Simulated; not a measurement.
# NaNO2: a single-point run

Wanted: a converged single-point run for NaNO2, and a check of what comes out. The structure is shown as the input types it.

The COD entry's cell or inner coordinates are ideal or old and differ from later refinements, so a difference from it is no clean test against experiment.

Computed with an electronic-structure code (density functional or hybrid calculation with the settings of its input, plane waves (as first typed), unless a step's input says otherwise).

1 further run of the same task is left out (it didn't finish).

### 1 The starting structure

Symmetry: Imm2, No. 44, orthorhombic system. Conventional cell: a = 3.486 Å, b = 5.389 Å, c = 5.514 Å, α = 90.00°, β = 90.00°, γ = 90.00°. Na (site symmetry mm2) is surrounded by 6 O at 2.44 to 2.51 Å and 1 N at 2.56 Å. Around N (site symmetry mm2) lie 2 O at 1.26 Å. O (site symmetry m) is surrounded by 1 N at 1.26 Å.

Structure file:

```cif
data_structure
_symmetry_space_group_name_H-M 'P 1'
_symmetry_Int_Tables_number 1
_cell_length_a 4.2308
_cell_length_b 4.2308
_cell_length_c 4.2308
_cell_angle_alpha 131.337
_cell_angle_beta 100.876
_cell_angle_gamma 98.675
_cell_volume 51.80
loop_
_atom_site_label
_atom_site_type_symbol
_atom_site_fract_x
_atom_site_fract_y
_atom_site_fract_z
_atom_site_occupancy
Na1 Na 0.57630 0.57630 0.00000 1
N1 N 0.11231 0.11231 0.00000 1
O1 O 0.18463 0.98870 0.19593 1
O2 O 0.79277 0.98870 0.80407 1
```

### 2 Input and run

The input, input.yaml:

```yaml
crystal:
  lattice:
    - [-1.7431625297, 2.6946445202, 2.7567988359]
    - [1.7431625297, -2.6946445202, 2.7567988359]
    - [1.7431625297, 2.6946445202, -2.7567988359]
  atoms:
    - { symbol: Na, position: [0.5762957821, 0.5762957821, 0.0] }
    - { symbol: "N", position: [0.1123104086, 0.1123104086, 0.0] }
    - { symbol: O, position: [0.1846250623, -0.0113030954, 0.1959281577] }
    - { symbol: O, position: [0.792768747, -0.0113030954, 0.8040718423] }
kpoints:
  mp_grid: { grid: [6, 6, 6] }
hamiltonian:
  xc: pbe
scf:
  occupations: { method: fixed }
  n_extra_bands: 5
  max_iter: 62
output:
  forces: true
  stress: true
  eigenvalues: true
basis:
  ecutrho_ratio: 1
```

Run with:

```sh
> dft run input.yaml --threads 4 --pin off --max-ram 3686MiB --backend cpu --events-out ev --progress --plain --runs-dir out
```

**Question.** How will this run end, and is anything wrong with its input?

The run converged and reported no error, with warnings (cutoff below recommended). Its log warns: «basis.ecutrho_ratio = 1 (ecutrho = 420 eV) is below the records' recommended 1680 eV»

In the input, basis.ecutrho_ratio is 1. The density grid can't hold the products of the orbitals.

To check: delete basis.ecutrho_ratio (the default then holds).

Of two timed runs behind this (inputs of 4 atoms), the shorter needed 1.2 s of wall time and the longer 1.3 s, on 4 threads (processor not recorded). For example: PBE single point, 1.3 s. The program was a development build.
